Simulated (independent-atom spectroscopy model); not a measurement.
Ca₂ZnN₂: X-ray fluorescence

Material: Ca₂ZnN₂, density 3.546 g/cm³ (from a cell in the Crystallography Open Database). Calculated with the Sherman equation for a thick sample under monochromatic light: primary fluorescence only, ideal detector. Only a fixed set of main lines is modelled (Kα, Kβ; from Sc Lℓ, Lη, Lα, Lβ1-4,6,15, Lγ1-3; from Gd Mα and Mβ, which are rough), and Siegbahn partners within 80 eV are merged at their weighted mean. Lines under 1 keV or 0.3 % are left out.

Input settings:

```yaml
task: "xrf"
elements: ["Ca", "Zn", "N"]
counts: [2, 1, 2]
density: 3.546   # g/cm^3
photon_energy: 8.048   # keV
incidence_angle: 90   # deg
take_off_angle: 30   # deg
```

Conditions: 8.048 keV photons, incidence 90°, take-off 30° from the surface.

| energy (keV) | assignment | relative intensity | depth (μm) |
| --- | --- | --- | --- |
| 3.690 | Ca Kα1,2 | 100.0 | 4.5 |
| 4.013 | Ca Kβ1,3 | 15.1 | 5.4 |

The depth is the 1/e sampling depth of each line in this geometry.

No peak is listed for Zn, N: its lines are not excited, lie outside the range or fall under the cut.
